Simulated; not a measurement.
## Si2W: the effect of functional

Si2W:

```
W Si
1.0
    -1.63842    1.63842    3.99173
     1.63842   -1.63842    3.99173
     1.63842    1.63842   -3.99173
W Si
1 2
Direct
  0.00000 0.00000 0.00000
  0.66530 0.66530 0.00000
  0.33470 0.33470 0.00000
```

The cell isn't the ideal one: volume scaled by 1.06.

Alike in all runs:

| Item | Value |
| --- | --- |
| Program | unnamed code |
| Task | single point |
| Potentials or basis | all-electron LAPW, scalar-relativistic |
| Cutoff | 207 eV (chosen from the basis error) |
| Basis error allowed | 0.002 eV/atom |
| k mesh | 12 × 12 × 12 |
| Occupations | fermi-dirac, width 0.05 eV |
| Spin | no spin polarisation |

```tsv
functional	pressure (GPa)	largest force (eV/Å)
LDA	-16.8	0.19
PBEsol	-13.5	0.12
r2SCAN	?	?
```

Problem. What does the run with functional r2SCAN give?

Solution. Pressure -13.1 GPa; largest force 0.19 eV/Å.

Wall times with 3 atoms in the input: PBEsol single point, 7.6 s; LDA single point, 7.7 s; r2SCAN single point, 9.3 s. They ran on 2 threads of AMD EPYC 9R45 (Zen 5). Each time covers all that its run computed. The hosts were shared with other jobs. The program was a development build.
